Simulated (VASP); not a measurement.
# CsBa2Zn2F8 (a cell with a defect) in VASP: further runs, part 2 of 2

VASP 6.6.1. The steps go on from the part before.

## (3) Single point, PBE+D3(BJ)

File INCAR:

```
  PREC = Accurate
  ENCUT = 520
  EDIFF = 1E-6
  ISMEAR = -1
  SIGMA = 0.05
  LREAL = F
  LASPH = T
  NELM = 100
  ALGO = Fast
  ISIF = 2
  LWAVE = F
  LCHARG = F
  GGA = PE
  IVDW = 12
  NELECT = 108.0
  NBANDS = 66
```

File KPOINTS:

```
Automatic mesh
0
Gamma
  2 2 2
```

File POSCAR:

```
CsBa2Zn2F8
1.0
    3.0016720000      1.7330160000      7.1679500000
   -3.0016720000      1.7330160000      7.1679500000
    0.0000000000     -3.4660320000      7.1679500000
Cs Ba Zn F
1 2 2 8
Direct
    0.2217905540      0.2328177415      0.1869698404
    1.0185073634      0.9613725398      1.0051158069
    0.7955570330      0.7944576457      0.8063748051
    0.3421310860      0.3938689174      0.4433888037
    0.6390535931      0.5905472939      0.6182914672
    0.1758289053      0.7783264466      0.3566517826
    0.5588170033      0.4993168314      0.0386790617
    0.2341654920      0.2619500068      0.8106318976
    0.7397610787      0.2093900055      0.7234191765
    0.2631154506      0.7404827312      0.7082022632
    0.7358896460      0.7273277512      0.2326231151
    1.0468784061      0.4681342929      0.4607404801
    0.5691560980      0.9714985259      0.4998451006
```

Potentials or basis: VASP PAW PBE potentials, release 64 (Cs_sv, Ba_sv, Zn, F).

Command:

```console
> cat potpaw_PBE.64/Cs_sv/POTCAR potpaw_PBE.64/Ba_sv/POTCAR potpaw_PBE.64/Zn/POTCAR potpaw_PBE.64/F/POTCAR > POTCAR
> mpirun -np 1 vasp_std > vasp.out
```

OUTCAR:

```text
PREC = Accurate
   ENCUT = 520
   EDIFF = 1E-6
   ISMEAR = -1
   LREAL = F
   LASPH = T
   NELM = 100
   ISIF = 2
   GGA = PE
   IVDW = 12
   NELECT = 108.0
 IVDW          = 12

 ion  position               nearest neighbor table
   1  0.222  0.233  0.187-   3 3.78   3 3.84
   2  0.019  0.961  0.005-  10 2.63  11 2.67   8 2.80   6 2.84  12 2.85  13 2.86   9 2.89   7 3.10
[... 779 lines left out ...]

 VOLUME and BASIS-vectors are now :
 -----------------------------------------------------------------------------
  energy-cutoff  :      520.00
  volume of cell :      223.72
      direct lattice vectors                 reciprocal lattice vectors
     3.001672000  1.733016000  7.167950000     0.166573830  0.096171453  0.046503301
    -3.001672000  1.733016000  7.167950000    -0.166573830  0.096171453  0.046503301
     0.000000000 -3.466032000  7.167950000     0.000000000 -0.192342906  0.046503301

 POSITION                                       TOTAL-FORCE (eV/Angst)
 -----------------------------------------------------------------------------------
     -0.03310      0.13980      4.59880         0.480810     -0.435823      0.068317
     -2.83017      1.68042      7.06040        -0.246296     -0.053842      0.005168
      0.00330     -0.03940     17.17720        -0.094160     -0.158481      0.242892
     -0.15530     -0.26130      8.45380         0.688901      0.882928      0.404871
      0.14560     -0.01210     13.24560        -0.134088      0.463072     -1.011232
     -1.80850      0.41740      9.39580         0.088418      0.271066     -0.134083
      0.17860      1.69970      7.86190         0.241495     -0.004682     -0.142297
     -0.08340     -1.94990      9.36670         0.115417      0.046369     -0.308889
      1.59200     -0.86250     11.98890        -0.346861      0.142625      0.729334
     -1.43290     -0.71540     12.27010         0.105083     -0.376460      0.358096
      0.02570      1.72950     12.15570         0.057881      0.136982     -0.073798
     -1.26447     -0.70442      6.99415        -0.875797     -0.833548     -0.667441
     -1.20770      0.93750     14.62620        -0.080803     -0.080208      0.529063
 -----------------------------------------------------------------------------------
    total drift:                               -0.000146     -0.000492     -0.000950

  FREE ENERGIE OF THE ION-ELECTRON SYSTEM (eV)
  ---------------------------------------------------
  free  energy   TOTEN  =       -62.9242370468 eV

  energy  without entropy=      -62.9242370467  energy(sigma->0) =      -62.92423705
```

OSZICAR:

```text
N       E                     dE             d eps       ncg     rms          rms(c)
DAV:   1     0.128103548782E+04    0.12810E+04   -0.51952E+04  1056   0.175E+03
DAV:   2     0.114945962156E+03   -0.11661E+04   -0.11071E+04  1160   0.454E+02
DAV:   3    -0.591249402335E+02   -0.17407E+03   -0.17158E+03  1144   0.190E+02
[... 14 lines left out ...]
RMM:  18    -0.609941223723E+02   -0.77095E-05   -0.73072E-05  1783   0.204E-02    0.236E-03
RMM:  19    -0.609941263896E+02   -0.40173E-05   -0.40552E-05  1691   0.145E-02    0.158E-03
RMM:  20    -0.609941284376E+02   -0.20480E-05   -0.18853E-05  1509   0.993E-03    0.103E-03
RMM:  21    -0.609941295149E+02   -0.10773E-05   -0.11392E-05  1290   0.678E-03    0.579E-04
RMM:  22    -0.609941299906E+02   -0.47576E-06   -0.55753E-06  1014   0.448E-03
   1 F= -.62924237E+02 E0= -.62924237E+02  d E =-.676607E-10
```

stdout:

```text
POSCAR found type information on POSCAR CsBaZnF
 POSCAR found :  4 types and      13 ions
 scaLAPACK will be used
 LDA part: xc-table for (Slater+PW92), standard interpolation
 POSCAR, INCAR and KPOINTS ok, starting setup
 FFT: planning ... GRIDC
 FFT: planning ... GRID_SOFT
 FFT: planning ... GRID
 WAVECAR not read
 entering main loop
 the old and the new charge density differ
 old charge density:   109.00000 new  108.00000
    0.171E+01
```

Wall time 6.9 min (1 thread of Intel Xeon Platinum 8488C (Sapphire Rapids), shared host); peak memory 0.55 GiB.

Results:

* Free energy: -62.9242 eV
* Largest force: 1.381 eV/Å
* Band gap on the k mesh: 4.09 eV, indirect (least direct gap 4.10 eV)
* Dispersion energy per atom: -0.148 eV

Forces in eV/Å, atoms in the order of the input:
```
Cs   0.481 -0.436  0.068
Ba  -0.246 -0.054  0.005
Ba  -0.094 -0.158  0.243
Zn   0.689  0.883  0.405
Zn  -0.134  0.463 -1.011
F    0.088  0.271 -0.134
F    0.241 -0.005 -0.142
F    0.115  0.046 -0.309
F   -0.347  0.143  0.729
F    0.105 -0.376  0.358
F    0.058  0.137 -0.074
F   -0.876 -0.834 -0.667
F   -0.081 -0.080  0.529
```

Caveat: the k mesh is coarse (spacing up to 0.62 Å⁻¹), so the values aren't converged; the cell carries a net charge on a neutralising background, which shifts energy and pressure; the cell is charged against a uniform background, so pressure and absolute levels hang on convention; spin-orbit coupling is left out, which moves the levels of the heavy elements.

## (4) Single point, PBE+D3(BJ)

File INCAR:

```
PREC = Accurate
ENCUT = 520
EDIFF = 1E-7
ISMEAR = -1
SIGMA = 0.05
LREAL = False
LASPH = True
NELM = 100
ALGO = Fast
ISIF = 2
LWAVE = False
LCHARG = False
GGA = PE
IVDW = 12
NBANDS = 66
NELECT = 108.0
```

File KPOINTS:

```
regular mesh
0
Gamma
  2 2 2
```

File POSCAR:

```
CsBa2Zn2F8
1.0
    3.0016720000      1.7330160000      7.1679500000
   -3.0016720000      1.7330160000      7.1679500000
    0.0000000000     -3.4660320000      7.1679500000
Cs Ba Zn F
1 2 2 8
Direct
    0.2788988398      0.1837518684      0.2246029696
    1.0085965635      0.9883078710      0.9846035280
    0.7935403309      0.7862443972      0.7995287436
    0.3346749975      0.4494110513      0.4084306400
    0.6027637699      0.5489937378      0.6415446219
    0.1747425670      0.8128202783      0.3301360784
    0.5176710128      0.5098753575      0.0097097489
    0.1886233658      0.3342088928      0.8025536606
    0.8207858476      0.1573889141      0.6990969826
    0.2453102597      0.7505286847      0.7264805472
    0.7357918546      0.6466415411      0.2510880435
    0.9728274618      0.5266094873      0.4922482608
    0.5051445278      1.0780918719      0.4942753017
```

Command:

```console
> cat potpaw_PBE.64/Cs_sv/POTCAR potpaw_PBE.64/Ba_sv/POTCAR potpaw_PBE.64/Zn/POTCAR potpaw_PBE.64/F/POTCAR > POTCAR
> mpirun -np 1 vasp_std > vasp.out
```

Wall time 7.2 min (1 thread of Intel Xeon Platinum 8488C (Sapphire Rapids), shared host); peak memory 0.54 GiB.

Results (log left out):

- Free energy: -62.6653 eV
- Largest force: 2.081 eV/Å
- Band gap on the k mesh: 4.14 eV, indirect (least direct gap 4.18 eV)
- Dispersion energy per atom: -0.148 eV

Forces on the atoms (eV/Å):
```
Cs  -0.291  0.266 -0.487
Ba  -0.160 -0.376  0.942
Ba  -0.248 -0.238 -0.221
Zn   0.185 -0.569 -0.376
Zn   1.568  1.368  0.001
F    0.075  0.636 -0.087
F   -0.032  0.284  0.192
F    0.252 -0.027 -0.166
F   -1.347 -0.392  0.321
F    0.151 -0.425 -0.372
F   -0.206 -0.178  0.347
F   -0.425 -0.340 -0.255
F    0.477 -0.010  0.162
```

Levels at points of the mesh, in eV from the valence-band top:
```tsv
k point	band 52	band 53	band 54	band 55	band 56	band 57
(0.00, 0.00, 0.00)	-0.46	-0.31	-0.04	4.14	6.10	6.81
(0.50, 0.00, 0.00)	-0.58	-0.46	-0.01	5.38	6.22	7.27
(0.00, 0.50, 0.00)	-0.60	-0.46	-0.16	5.41	6.07	7.23
(0.00, 0.00, 0.50)	-0.57	-0.37	-0.12	5.62	5.68	7.41
(0.50, 0.50, 0.00)	-0.52	-0.37	-0.07	5.54	5.89	7.24
(0.50, 0.00, 0.50)	-0.63	-0.45	-0.17	5.46	5.84	7.30
(0.00, 0.50, 0.50)	-0.62	-0.51	0.00	5.65	5.89	7.43
(0.50, 0.50, 0.50)	-0.47	-0.31	-0.05	4.80	5.52	6.85
```

Caveat: the k mesh is coarse (spacing up to 0.62 Å⁻¹), so the values aren't converged; the cell carries a net charge on a neutralising background, which shifts energy and pressure; the cell is charged against a uniform background, so pressure and absolute levels hang on convention; spin-orbit coupling is left out, which moves the levels of the heavy elements. A hybrid or GW would open this gap; PBE tends to underestimate it.
